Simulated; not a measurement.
BaTiO3: field gradients at two levels of theory

Cell: an entry of the Crystallography Open Database (COD) whose atoms were relaxed with PBE, the cell held.

```
Ba Ti O
1.0
     3.99980    0.00000    0.00000
     0.00000    3.99980    0.00000
     0.00000    0.00000    4.01800
Ba Ti O
1 1 3
Cartesian
  0.0000 0.0000 -0.0119
  1.9999 1.9999 1.9393
  1.9999 1.9999 0.0895
  1.9999 0.0000 2.0613
  0.0000 1.9999 2.0613
```

Sites (sets of like atoms) are named by element and the number of their first atom in this list.

First run. Method: Kohn–Sham DFT, PBE, plane waves and PAW, scalar-relativistic, 420 eV cutoff, Γ-centred 8×8×8 k-points, Fermi–Dirac smearing 0.02 eV.

| site | atom | V_zz (10²¹ V/m²) | η |
| --- | --- | --- | --- |
| Ba | 1 | -0.69 | 0.00 |
| Ti | 2 | -0.10 | 0.00 |
| O3 | 3 | 1.59 | 0.00 |
| O4 | 4 | 2.80 | 0.05 |

Second run. The same atoms and settings, except that the functional is PBEsol.

Q: What does the second run give?

A: 

```csv
site,atom,V_zz,η,change of V_zz
Ba,1,-0.70,0.00,-0.01
Ti,2,-0.13,0.00,-0.03
O3,3,1.39,0.00,-0.20
O4,4,2.61,0.05,-0.19
```

The largest change of V_zz is on O3, from 1.59 to 1.39. In per cent, |V_zz| changes by 0 on Ba, -12 to -7 on O (all sites that start above 0.5).

Without spin–orbit coupling (the program notes it for Ba) the gradients can shift by some per cent, and by up to a factor of two, as the program warns.
For the first run: At this cell the principal stresses reach 5 GPa in size with PBE, which can matter for small gradients.

Timing: of two timed runs behind this (inputs of 5 atoms), the shorter took 14 s of wall time and the longer 47 s, on one thread of Intel Xeon Platinum 8488C (Sapphire Rapids). Launch command: `dft run input.yaml --threads 1 --pin off --max-ram 3072MiB --backend cpu --events-out ev --progress --plain --runs-dir out`. The hosts were shared, and the program was a development build.
